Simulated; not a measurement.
**Band table of LuP**

```
CELL_PARAMETERS angstrom
0.00000 2.76186 2.76186
2.76186 0.00000 2.76186
2.76186 2.76186 0.00000
ATOMIC_POSITIONS crystal
Lu 0.00000 0.00000 0.00000
P 0.50000 0.50000 0.50000
```

Atoms are numbered in the order listed.

The cell is the one relaxed in the Materials Project (mp-10192), not relaxed further here; entries there can be hypothetical.

Spin–orbit coupling is left out, though it moves levels of the heavy atoms by tenths of an eV or more.

Method: DFT, LDA, all-electron LAPW, scalar-relativistic.

Settings: a Γ-centred 11×11×11 k mesh, Fermi–Dirac smearing of 0.03 eV, basis error target 0.5 meV/atom, no spin polarisation.

Path points, in fractions of the reciprocal vectors: Γ (0.000, 0.000, 0.000), X (0.500, 0.000, 0.500), U (0.625, 0.250, 0.625), K (0.375, 0.375, 0.750), L (0.500, 0.500, 0.500), W (0.500, 0.250, 0.750). Levels in eV from the Fermi level; bands 14 to 27, counted from the lowest band of the run. The gap is zero.

```
# k(1/Å) point b14 b15 b16 b17 b18 b19 b20 b21 b22 b23 b24 b25 b26 b27
0.000 Γ -11.10 -4.66 -4.66 -4.66 -4.61 -4.55 -4.55 -4.55 0.56 0.56 0.56 1.46 1.46 1.46
0.081 - -11.07 -4.66 -4.66 -4.66 -4.61 -4.55 -4.55 -4.55 0.25 0.44 0.44 1.42 1.62 1.62
0.162 - -11.00 -4.66 -4.66 -4.66 -4.61 -4.56 -4.56 -4.56 -0.36 0.21 0.21 1.30 1.98 1.98
0.244 - -10.89 -4.66 -4.65 -4.65 -4.61 -4.56 -4.56 -4.56 -1.02 -0.03 -0.03 1.12 2.42 2.42
0.325 - -10.74 -4.66 -4.65 -4.65 -4.60 -4.56 -4.56 -4.56 -1.64 -0.24 -0.24 0.91 2.52 2.91
0.406 - -10.56 -4.66 -4.64 -4.64 -4.60 -4.56 -4.56 -4.56 -2.20 -0.41 -0.41 0.67 2.63 3.43
0.487 - -10.37 -4.65 -4.64 -4.64 -4.60 -4.57 -4.57 -4.57 -2.66 -0.55 -0.55 0.43 2.75 3.89
0.569 - -10.18 -4.64 -4.64 -4.64 -4.59 -4.57 -4.57 -4.57 -3.03 -0.65 -0.65 0.19 2.89 4.07
0.650 - -10.01 -4.63 -4.63 -4.62 -4.59 -4.58 -4.57 -4.57 -3.28 -0.72 -0.72 -0.02 3.03 4.22
0.731 - -9.86 -4.63 -4.63 -4.60 -4.58 -4.58 -4.58 -4.58 -3.42 -0.76 -0.76 -0.21 3.17 4.26
0.812 - -9.75 -4.63 -4.63 -4.59 -4.58 -4.58 -4.58 -4.58 -3.45 -0.79 -0.79 -0.38 3.30 4.13
0.894 - -9.68 -4.63 -4.63 -4.59 -4.58 -4.58 -4.58 -4.58 -3.39 -0.80 -0.80 -0.51 3.42 3.82
0.975 - -9.64 -4.63 -4.63 -4.59 -4.58 -4.57 -4.57 -4.57 -3.28 -0.80 -0.80 -0.60 3.46 3.50
1.056 - -9.61 -4.63 -4.63 -4.59 -4.58 -4.57 -4.57 -4.57 -3.18 -0.79 -0.79 -0.66 3.18 3.56
1.137 X -9.61 -4.63 -4.63 -4.59 -4.58 -4.57 -4.57 -4.57 -3.14 -0.79 -0.79 -0.68 3.08 3.58
1.166 - -9.61 -4.63 -4.63 -4.59 -4.58 -4.57 -4.57 -4.57 -3.14 -0.90 -0.80 -0.58 3.09 3.59
1.195 - -9.60 -4.63 -4.63 -4.59 -4.58 -4.57 -4.57 -4.57 -3.14 -1.06 -0.82 -0.44 3.13 3.63
1.224 - -9.59 -4.63 -4.63 -4.59 -4.58 -4.57 -4.57 -4.57 -3.13 -1.23 -0.85 -0.30 3.20 3.68
1.252 - -9.58 -4.63 -4.63 -4.59 -4.58 -4.57 -4.57 -4.57 -3.13 -1.40 -0.89 -0.17 3.29 3.76
1.281 - -9.56 -4.64 -4.63 -4.59 -4.58 -4.57 -4.57 -4.57 -3.12 -1.58 -0.93 -0.04 3.39 3.86
1.310 - -9.55 -4.64 -4.63 -4.59 -4.58 -4.57 -4.57 -4.57 -3.11 -1.76 -0.99 0.09 3.51 3.98
1.339 - -9.52 -4.64 -4.63 -4.59 -4.58 -4.57 -4.57 -4.57 -3.10 -1.94 -1.05 0.22 3.63 4.12
1.367 - -9.50 -4.64 -4.62 -4.59 -4.58 -4.57 -4.57 -4.57 -3.09 -2.12 -1.12 0.36 3.77 4.27
1.396 - -9.47 -4.64 -4.62 -4.59 -4.58 -4.57 -4.57 -4.57 -3.07 -2.31 -1.19 0.49 3.90 4.43
1.425 - -9.45 -4.64 -4.62 -4.59 -4.58 -4.57 -4.57 -4.57 -3.05 -2.49 -1.26 0.64 4.03 4.61
1.453 - -9.42 -4.64 -4.62 -4.59 -4.58 -4.57 -4.57 -4.57 -3.03 -2.66 -1.34 0.79 4.14 4.80
1.482 - -9.39 -4.64 -4.61 -4.59 -4.58 -4.57 -4.57 -4.57 -3.01 -2.83 -1.41 0.94 4.25 4.98
1.511 - -9.36 -4.64 -4.61 -4.59 -4.58 -4.57 -4.57 -4.56 -3.00 -2.98 -1.48 1.10 4.34 4.89
1.540 U -9.33 -4.64 -4.61 -4.59 -4.58 -4.57 -4.57 -4.56 -3.16 -2.96 -1.55 1.27 4.41 4.80
1.589 - -9.32 -4.64 -4.61 -4.59 -4.58 -4.57 -4.57 -4.56 -3.24 -2.93 -1.60 1.39 4.40 4.70
1.639 - -9.30 -4.64 -4.60 -4.59 -4.58 -4.57 -4.57 -4.56 -3.32 -2.88 -1.69 1.58 4.31 4.55
1.689 - -9.29 -4.64 -4.60 -4.59 -4.58 -4.57 -4.57 -4.56 -3.39 -2.83 -1.80 1.80 4.13 4.44
1.739 - -9.28 -4.64 -4.60 -4.59 -4.58 -4.57 -4.57 -4.56 -3.44 -2.77 -1.92 2.06 3.88 4.38
1.788 - -9.27 -4.64 -4.60 -4.59 -4.58 -4.58 -4.57 -4.56 -3.48 -2.71 -2.02 2.34 3.59 4.33
1.838 - -9.26 -4.64 -4.60 -4.60 -4.58 -4.58 -4.57 -4.55 -3.51 -2.66 -2.10 2.61 3.31 4.31
1.888 - -9.26 -4.64 -4.60 -4.60 -4.58 -4.58 -4.57 -4.55 -3.52 -2.64 -2.13 2.80 3.13 4.30
1.938 - -9.26 -4.64 -4.60 -4.60 -4.58 -4.58 -4.57 -4.55 -3.51 -2.66 -2.10 2.61 3.31 4.31
1.987 - -9.27 -4.64 -4.60 -4.59 -4.58 -4.58 -4.57 -4.56 -3.48 -2.71 -2.02 2.34 3.59 4.33
2.037 - -9.28 -4.64 -4.60 -4.59 -4.58 -4.57 -4.57 -4.56 -3.44 -2.77 -1.92 2.06 3.88 4.38
2.087 - -9.29 -4.64 -4.60 -4.59 -4.58 -4.57 -4.57 -4.56 -3.39 -2.83 -1.80 1.80 4.13 4.44
2.137 - -9.30 -4.64 -4.60 -4.59 -4.58 -4.57 -4.57 -4.56 -3.32 -2.88 -1.69 1.58 4.31 4.55
2.186 - -9.32 -4.64 -4.61 -4.59 -4.58 -4.57 -4.57 -4.56 -3.24 -2.93 -1.60 1.39 4.40 4.70
2.236 K -9.33 -4.64 -4.61 -4.59 -4.58 -4.57 -4.57 -4.56 -3.16 -2.96 -1.55 1.27 4.41 4.80
2.322 - -9.26 -4.65 -4.60 -4.59 -4.59 -4.57 -4.57 -4.56 -3.57 -2.86 -1.73 1.83 4.50 4.51
2.409 - -9.23 -4.65 -4.59 -4.59 -4.59 -4.57 -4.57 -4.56 -3.87 -2.73 -1.88 2.46 4.17 4.48
2.495 - -9.25 -4.66 -4.60 -4.59 -4.58 -4.58 -4.57 -4.57 -4.02 -2.58 -1.97 3.13 3.82 4.38
2.581 - -9.35 -4.67 -4.60 -4.58 -4.58 -4.58 -4.58 -4.57 -4.01 -2.39 -2.00 3.47 3.75 4.18
2.667 - -9.52 -4.68 -4.61 -4.59 -4.59 -4.58 -4.58 -4.56 -3.85 -2.17 -1.96 3.13 3.85 3.87
2.753 - -9.73 -4.69 -4.62 -4.59 -4.59 -4.59 -4.58 -4.56 -3.57 -1.92 -1.86 2.81 3.56 3.66
2.839 - -9.98 -4.69 -4.63 -4.60 -4.59 -4.59 -4.57 -4.56 -3.19 -1.70 -1.63 2.51 3.26 3.43
2.926 - -10.23 -4.68 -4.63 -4.62 -4.60 -4.58 -4.57 -4.56 -2.72 -1.47 -1.31 2.24 2.96 3.16
3.012 - -10.47 -4.67 -4.64 -4.63 -4.60 -4.57 -4.57 -4.56 -2.17 -1.17 -0.97 2.01 2.67 2.83
3.098 - -10.68 -4.67 -4.65 -4.64 -4.60 -4.57 -4.56 -4.56 -1.58 -0.83 -0.61 1.81 2.39 2.46
3.184 - -10.86 -4.66 -4.65 -4.65 -4.61 -4.56 -4.56 -4.56 -0.94 -0.43 -0.24 1.66 2.10 2.13
3.270 - -10.99 -4.66 -4.65 -4.65 -4.61 -4.56 -4.56 -4.55 -0.31 -0.01 0.11 1.55 1.83 1.85
3.357 - -11.07 -4.66 -4.66 -4.66 -4.61 -4.56 -4.55 -4.55 0.27 0.38 0.42 1.48 1.58 1.61
3.443 Γ -11.10 -4.66 -4.66 -4.66 -4.61 -4.55 -4.55 -4.55 0.56 0.56 0.56 1.46 1.46 1.46
3.513 - -11.08 -4.66 -4.66 -4.66 -4.61 -4.55 -4.55 -4.55 0.36 0.44 0.44 1.51 1.51 1.56
3.583 - -11.03 -4.66 -4.65 -4.65 -4.61 -4.56 -4.56 -4.55 -0.07 0.18 0.18 1.61 1.61 1.73
3.654 - -10.94 -4.66 -4.65 -4.65 -4.61 -4.56 -4.56 -4.55 -0.58 -0.14 -0.14 1.74 1.74 1.87
3.724 - -10.81 -4.67 -4.65 -4.65 -4.61 -4.56 -4.56 -4.55 -1.12 -0.45 -0.45 1.91 1.91 1.97
3.795 - -10.66 -4.67 -4.64 -4.64 -4.60 -4.57 -4.57 -4.55 -1.67 -0.76 -0.76 2.07 2.10 2.10
3.865 - -10.48 -4.68 -4.63 -4.63 -4.60 -4.57 -4.57 -4.55 -2.20 -1.04 -1.04 2.17 2.34 2.34
3.935 - -10.28 -4.69 -4.62 -4.62 -4.60 -4.57 -4.57 -4.55 -2.71 -1.30 -1.30 2.29 2.61 2.61
4.006 - -10.06 -4.70 -4.61 -4.61 -4.60 -4.58 -4.58 -4.55 -3.20 -1.53 -1.53 2.44 2.91 2.91
4.076 - -9.83 -4.72 -4.60 -4.60 -4.59 -4.58 -4.58 -4.55 -3.64 -1.72 -1.72 2.63 3.23 3.23
4.146 - -9.61 -4.76 -4.60 -4.60 -4.59 -4.58 -4.58 -4.55 -4.02 -1.89 -1.89 2.86 3.57 3.57
4.217 - -9.40 -4.82 -4.60 -4.60 -4.59 -4.58 -4.58 -4.55 -4.31 -2.02 -2.02 3.13 3.91 3.91
4.287 - -9.23 -4.94 -4.60 -4.60 -4.59 -4.57 -4.57 -4.55 -4.46 -2.11 -2.11 3.44 4.22 4.22
4.357 - -9.12 -5.05 -4.60 -4.60 -4.59 -4.57 -4.57 -4.55 -4.53 -2.16 -2.16 3.78 4.45 4.45
4.428 L -9.08 -5.10 -4.60 -4.60 -4.59 -4.57 -4.57 -4.55 -4.54 -2.18 -2.18 3.99 4.54 4.54
4.485 - -9.08 -5.08 -4.60 -4.60 -4.59 -4.57 -4.57 -4.55 -4.54 -2.19 -2.18 3.93 4.52 4.57
4.543 - -9.09 -5.04 -4.60 -4.59 -4.59 -4.57 -4.57 -4.55 -4.54 -2.22 -2.16 3.80 4.39 4.58
4.600 - -9.10 -4.97 -4.60 -4.59 -4.58 -4.57 -4.57 -4.56 -4.54 -2.25 -2.13 3.67 4.18 4.61
4.658 - -9.12 -4.87 -4.60 -4.59 -4.57 -4.57 -4.57 -4.56 -4.54 -2.30 -2.10 3.56 3.93 4.66
4.715 - -9.14 -4.77 -4.60 -4.59 -4.58 -4.57 -4.56 -4.55 -4.53 -2.35 -2.06 3.45 3.67 4.71
4.773 - -9.16 -4.71 -4.60 -4.58 -4.58 -4.57 -4.57 -4.55 -4.43 -2.41 -2.03 3.36 3.42 4.76
4.830 - -9.18 -4.67 -4.60 -4.58 -4.58 -4.57 -4.57 -4.55 -4.28 -2.47 -2.01 3.19 3.29 4.80
4.887 - -9.21 -4.66 -4.60 -4.59 -4.58 -4.57 -4.57 -4.55 -4.08 -2.53 -2.00 3.01 3.22 4.79
4.945 - -9.23 -4.65 -4.60 -4.59 -4.58 -4.57 -4.57 -4.55 -3.87 -2.58 -2.03 2.87 3.18 4.68
5.002 - -9.25 -4.64 -4.60 -4.59 -4.58 -4.58 -4.57 -4.55 -3.63 -2.62 -2.09 2.81 3.14 4.45
5.060 - -9.27 -4.64 -4.60 -4.60 -4.58 -4.58 -4.57 -4.55 -3.40 -2.66 -2.18 2.81 3.12 4.15
5.117 - -9.28 -4.64 -4.60 -4.60 -4.58 -4.58 -4.57 -4.56 -3.15 -2.68 -2.32 2.88 3.10 3.84
5.175 - -9.29 -4.64 -4.60 -4.60 -4.58 -4.58 -4.57 -4.56 -2.92 -2.70 -2.49 3.00 3.09 3.57
5.232 W -9.29 -4.64 -4.60 -4.60 -4.58 -4.58 -4.57 -4.56 -2.70 -2.70 -2.69 3.09 3.09 3.43
5.273 - -9.29 -4.64 -4.61 -4.60 -4.58 -4.58 -4.57 -4.56 -2.77 -2.67 -2.63 2.78 3.39 3.43
5.313 - -9.31 -4.64 -4.61 -4.60 -4.58 -4.58 -4.57 -4.56 -2.84 -2.62 -2.54 2.48 3.42 3.68
5.354 - -9.33 -4.64 -4.61 -4.60 -4.58 -4.58 -4.57 -4.56 -2.89 -2.53 -2.44 2.17 3.41 3.97
5.395 - -9.35 -4.64 -4.62 -4.59 -4.58 -4.58 -4.57 -4.56 -2.94 -2.41 -2.34 1.87 3.40 4.24
5.435 - -9.39 -4.64 -4.62 -4.59 -4.58 -4.58 -4.57 -4.56 -2.98 -2.26 -2.22 1.57 3.39 4.48
5.476 - -9.42 -4.64 -4.62 -4.59 -4.58 -4.58 -4.57 -4.57 -3.02 -2.10 -2.09 1.28 3.38 4.71
5.517 - -9.46 -4.64 -4.62 -4.59 -4.58 -4.58 -4.57 -4.57 -3.05 -1.96 -1.89 1.00 3.36 4.90
5.557 - -9.49 -4.63 -4.63 -4.59 -4.58 -4.58 -4.57 -4.57 -3.08 -1.82 -1.69 0.72 3.34 4.65
5.598 - -9.52 -4.63 -4.63 -4.59 -4.58 -4.57 -4.57 -4.57 -3.10 -1.67 -1.48 0.46 3.31 4.35
5.638 - -9.55 -4.63 -4.63 -4.59 -4.58 -4.57 -4.57 -4.57 -3.11 -1.50 -1.27 0.20 3.28 4.07
5.679 - -9.58 -4.63 -4.63 -4.59 -4.58 -4.57 -4.57 -4.57 -3.13 -1.33 -1.08 -0.05 3.23 3.85
5.720 - -9.59 -4.63 -4.63 -4.59 -4.58 -4.57 -4.57 -4.57 -3.14 -1.14 -0.93 -0.29 3.17 3.69
5.760 - -9.60 -4.63 -4.63 -4.59 -4.58 -4.57 -4.57 -4.57 -3.14 -0.95 -0.83 -0.51 3.11 3.60
5.801 X -9.61 -4.63 -4.63 -4.59 -4.58 -4.57 -4.57 -4.57 -3.14 -0.79 -0.79 -0.68 3.08 3.58
```

Timing: the run behind this (2 atoms in its input) needed 19 s of wall time on one thread of Arm Neoverse V2. Launch command: `dft run input.yaml --threads 1 --pin off --max-ram 2048MiB --backend cpu --events-out ev --progress --plain --runs-dir out`. The host was shared, so the time is rough. The program was a development build.
